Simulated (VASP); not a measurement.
Write the native input for VASP 6.6.1 that does the following.

```yaml
Task: G0W0 quasiparticle levels
Functional: PBE
Potentials_or_basis: VASP PAW PBE potentials, release 64 (Zn_GW, Mg_GW, O_GW)
Cutoff: 450 eV
k_mesh: 4 × 4 × 4
Occupations: gaussian, width 0.01 eV
Spin: no spin polarisation
GW_scheme: G0W0
GW_iterations: 1
Cutoff_of_the_response_function: 100
Frequency_points: 50
Empty_bands: 111
Further_INCAR_settings: ALGO = EVGW0; EDIFF = 1e-08; NBANDS = 124
```

Crystal: MgZnO2.

```
CELL_PARAMETERS angstrom
3.30570 0.00000 0.00000
-1.65285 2.86282 0.00000
0.00000 0.00000 5.20910
ATOMIC_POSITIONS crystal
Zn 0.66667 0.33333 0.00318
Mg 0.33333 0.66667 0.49674
O 0.66667 0.33333 0.38934
O 0.33333 0.66667 0.88273
```

The cell comes from a database or a generator and needn't be the stable form of this composition.

These files were run (other wordings do the same):

POSCAR

```
MgZnO2
1.0
    3.3057012125      0.0000000000      0.0000000000
   -1.6528506062      2.8628212273      0.0000000000
    0.0000000000      0.0000000000      5.2091000000
Zn Mg O
1 1 2
Direct
    0.6666666667      0.3333333333      0.0031840000
    0.3333333333      0.6666666667      0.4967400000
    0.6666666667      0.3333333333      0.3893440000
    0.3333333333      0.6666666667      0.8827320000
```

INCAR.step1

```
SYSTEM = MgZnO2
  PREC = Accurate
  ENCUT = 450
  EDIFF = 1E-8
  ISMEAR = 0
  SIGMA = 0.01
  LREAL = .False.
  LASPH = .True.
  NELM = 80
  ALGO = Normal
  LWAVE = .True.
  LCHARG = .False.
  GGA = PE
```

INCAR.step2

```
SYSTEM = MgZnO2
  PREC = Accurate
  ENCUT = 450
  EDIFF = 1E-8
  ISMEAR = 0
  SIGMA = 0.01
  LREAL = .False.
  LASPH = .True.
  NELM = 1
  ALGO = Exact
  LWAVE = .True.
  LCHARG = .False.
  GGA = PE
  NBANDS = 124
  LOPTICS = .True.
  ISTART = 1
```

INCAR.step3

```
SYSTEM = MgZnO2
  PREC = Accurate
  ENCUT = 450
  EDIFF = 1E-8
  ISMEAR = 0
  SIGMA = 0.01
  LREAL = .False.
  LASPH = .True.
  ALGO = EVGW0
  LWAVE = .False.
  LCHARG = .False.
  GGA = PE
  NELMGW = 1
  NBANDS = 124
  ENCUTGW = 100
  NOMEGA = 50
  PRECFOCK = Fast
  ISTART = 1
  NBANDSGW = 21
```

KPOINTS

```
regular mesh
0
Gamma
  4 4 4
  0 0 0
```

Potentials or basis: VASP PAW PBE potentials, release 64 (Zn_GW, Mg_GW, O_GW).

Command:

```bash
$ cat potpaw_PBE.64/Zn_GW/POTCAR potpaw_PBE.64/Mg_GW/POTCAR potpaw_PBE.64/O_GW/POTCAR > POTCAR
$ cp INCAR.step1 INCAR
$ mpirun -np 1 vasp_std > vasp.out
$ cp INCAR.step2 INCAR
$ mpirun -np 1 vasp_std > vasp.out
$ cp INCAR.step3 INCAR
$ mpirun -np 1 vasp_std > vasp.out
```

It gave:

```json
{"Band gap on the k mesh, mean-field level": "1.71 eV, direct", "Quasiparticle gap": "3.42 eV", "Least direct quasiparticle gap": "3.42 eV"}
```

Caveat: the k mesh is coarse (spacing up to 0.55 Å⁻¹), so the values aren't converged; bands, screening cutoff and mesh are small and nothing is extrapolated, so the quasiparticle values aren't converged.

Wall time 5.2 min on 1 thread of AMD EPYC 9R14 (Zen 4), with other jobs on the host, peak memory 0.49 GiB.
